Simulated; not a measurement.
Set up this calculation, as the native input.

```yaml
Task: band structure
Functional: r2SCAN
Potentials_or_basis: all-electron LAPW, scalar-relativistic
Cutoff: 235 eV (chosen from the basis error)
Basis_error_allowed: 0.001 eV/atom
k_mesh: 8 × 8 × 8
Occupations: fermi-dirac, width 0.05 eV
Spin: no spin polarisation
```

ZrOs:

```
Os Zr
1.0
     3.26300    0.00000    0.00000
     0.00000    3.26300    0.00000
     0.00000    0.00000    3.26300
Os Zr
1 1
Direct
  0.00000 0.00000 0.00000
  0.50000 0.50000 0.50000
```

These files were run (other wordings do the same):

input.yaml

```yaml
crystal:
  lattice:
    - [3.263, 0.0, 0.0]
    - [0.0, 3.263, 0.0]
    - [0.0, 0.0, 3.263]
  atoms:
    - { symbol: Os, position: [0.0, 0.0, 0.0] }
    - { symbol: Zr, position: [0.5, 0.5, 0.5] }
kpoints:
  mp_grid: { grid: [8, 8, 8] }
  band_path:
    path:
      - [0.0, 0.0, 0.0]
      - [0.0, 0.5, 0.0]
      - [0.5, 0.5, 0.0]
      - [0.0, 0.0, 0.0]
      - [0.5, 0.5, 0.5]
      - [0.0, 0.5, 0.0]
    npoints: 8
scf:
  occupations: { method: fermi_dirac, width: 0.05 }
hamiltonian:
  xc: r2scan
  pseudopotentials: { kind: all_electron, lapw: { basis_error: 0.001 } }
output:
  forces: true
  stress: true
  eigenvalues: true
```

Potentials or basis: all-electron LAPW, scalar-relativistic.

Run with:

```sh
$ dft run input.yaml --threads 1 --pin off --max-ram 3072MiB --backend cpu --events-out ev --progress --plain --runs-dir out
```

Results of the run:

```
Pressure                : 1.7 GPa
Band gap along the path : none (metal or under the smearing width)
```

Caveat: spin-orbit coupling is left out, which moves the levels of the heavy elements.

Wall time 27 s on 1 thread of Arm Neoverse V1, on a shared host, peak memory 0.43 GiB.
